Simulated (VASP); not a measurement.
**CaHCl under changes of volume**

One of the cells (17.298 Å³/atom); the others are scaled copies at fixed shape and fractional positions:

```xyz
6
Lattice="3.8765 0.0000 0.0000 0.0000 3.8765 0.0000 0.0000 0.0000 6.9064" Properties=species:S:1:pos:R:3 pbc="T T T"
Ca    1.9383    0.0000    5.8981
Ca    0.0000    1.9383    1.0083
Cl    1.9383    0.0000    2.1065
Cl    0.0000    1.9383    4.8000
H     1.9383    1.9383    0.0000
H     0.0000    0.0000    0.0000
```

- Program: VASP 6.6.1
- Functional: PBE
- Potentials or basis: VASP PAW PBE potentials, release 64 (Ca_sv, Cl, H)
- Cutoff: 520 eV
- k mesh: 7 × 7 × 4
- Occupations: fermi-dirac, width 0.05 eV
- Spin: no spin polarisation

| volume (Å³/atom) | energy over the lowest point (meV/atom) | pressure (GPa) | gap on the mesh (eV) | largest force (eV/Å) |
| --- | --- | --- | --- | --- |
| 15.941 | 55.56 | 7.9 | 4.22 | 1.411 |
| 16.280 | 40.14 | 6.5 | 4.27 | 1.324 |
| 16.619 | ? | ? | ? | ? |
| 17.298 | 9.56 | 3.1 | 4.38 | 1.086 |
| 17.637 | 3.82 | 2.1 | 4.41 | 1.015 |
| 17.976 | 0.00 | 1.3 | 4.44 | 0.947 |

What does the run at 16.619 Å³/atom give?

Energy over the lowest point 27.49 meV/atom; pressure 5.2 GPa; gap on the mesh 4.31 eV; largest force 1.240 eV/Å.

Worked out: A Birch-Murnaghan fit of order 3 (a polynomial in V^(-2/3)) to the other rows has no minimum within the range. It gives 27.51 meV/atom at 16.619 Å³/atom, against the run's 27.49, and -dE/dV = 5.4 GPa, against 5.2. A straight line through the other rows of the gap, of slope 1.82 eV per unit of ln V (its deformation potential), gives 4.30 eV, against the run's 4.31.

Energies are extrapolated to zero smearing.

Caveats: an odd mesh through Γ misses points on the zone boundary, where band edges often lie; forces of over 1 eV/Å show positions far from the minimum, so gaps and moduli don't describe the material at rest (some runs).

Timing: 6 timed runs behind this (PBE equation of state; inputs of 6 atoms) took 80 s to 1.7 min of wall time each (median 92 s), on one MPI rank of Intel Xeon Platinum 8375C (Ice Lake). Launch command: `mpirun -np 1 vasp_std > vasp.out`. The hosts were shared, so the times are rough.
